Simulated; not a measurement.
The system is CuTe.

```
CELL_PARAMETERS angstrom
3.15500 0.00000 0.00000
0.00000 4.09200 0.00000
0.00000 0.00000 6.95600
ATOMIC_POSITIONS crystal
Te 0.50000 0.50000 0.77870
Te 0.00000 0.00000 0.22130
Cu 0.50000 0.00000 0.54730
Cu 0.00000 0.50000 0.45270
```

Base run:

```yaml
Program: an electronic-structure code
Functional: PBEsol
Potentials_or_basis: all-electron LAPW, scalar-relativistic
Cutoff: 291 eV
Density_cutoff: 1165 eV
Basis_error_allowed: 0.001 eV/atom
k_mesh: 8 × 7 × 4
Occupations: fermi-dirac, width 0.05 eV
Spin: no spin polarisation
```

Its results: pressure -2.7 GPa; largest force 0.281 eV/Å.

After a change of settings the same cell gave: pressure -5.0 GPa; largest force 0.520 eV/Å. Which change was it?
A. functional from PBEsol to LDA; basis error allowed from 0.001 eV/atom to 0.002 eV/atom
B. potentials or basis from all-electron LAPW, scalar-relativistic to all-electron PAW datasets made for the crystal
C. basis error allowed from 0.001 eV/atom to 0.002 eV/atom
D. basis error allowed from 0.001 eV/atom to 0.002 eV/atom; hubbard terms from none to Cu d U = 2 eV

A.

Caveats: this functional lacks dispersion, which binds the layers, so the pressure and a relaxed spacing across them are unreliable (some runs).

Not every run made on this cell is shown here.

Timing: 8 timed runs behind this (inputs of 4 atoms) needed 12 to 94 s of wall time each (median 66 s), on 2 threads of Arm Neoverse V2 or Intel Xeon at 2.5 GHz (Skylake/Cascade Lake). Of these: PBEsol single point, 33 s; PBEsol band structure, 44 s; LDA band structure, 44 s. This isn't a like-for-like benchmark. The hosts were shared with other jobs. The program was a development build.
